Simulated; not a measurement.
**RbAu: the effect of functional**

The system is RbAu.

```
CELL_PARAMETERS angstrom
4.07050 0.00000 0.00000
0.00000 4.07050 0.00000
0.00000 0.00000 4.07050
ATOMIC_POSITIONS crystal
Au 0.00000 0.00000 0.00000
Rb 0.50000 0.50000 0.50000
```

The cell isn't the ideal one: volume scaled by 0.98.

Alike in all runs:

* Program: an electronic-structure code
* Task: single point
* Potentials or basis: built-in PAW
* k mesh: 7 × 7 × 7
* Occupations: fermi-dirac, width 0.05 eV
* Spin: no spin polarisation

```csv
functional,cutoff,gap on the mesh (eV),pressure (GPa)
LDA,420 eV (not typed: the program's choice for these potentials),1.02,-2.1
PBE,420 eV (not typed: the program's choice for these potentials),1.09,1.3
PBEsol,420 eV (not typed: the program's choice for these potentials),?,?
r2SCAN,500 eV (not typed: the program's choice for these potentials),1.35,0.3
```

Q: What does the run with functional PBEsol give?

A: gap on the mesh 1.03 eV; pressure -0.5 GPa.

Caveats: odd divisions of the mesh miss points on the zone boundary, where band edges often lie, so the gap on the mesh can be too wide; spin-orbit coupling is left out, which moves the levels of the heavy elements; the PAW data sets come from PBE, with cores solved anew for the run's functional, which leaves a small shift of forces and pressure (some runs).

A k mesh can miss the band edges.

Wall-clock times with 2 atoms in the input: LDA single point, 0.85 s; PBE single point, 0.87 s; PBEsol single point, 0.97 s; r2SCAN single point, 2 s. They ran on 2 threads of Intel Xeon Platinum 8259CL (Skylake/Cascade Lake). The times give a sense of scale, and aren't a controlled comparison. The hosts were shared, so the times are rough. The program was a development build.
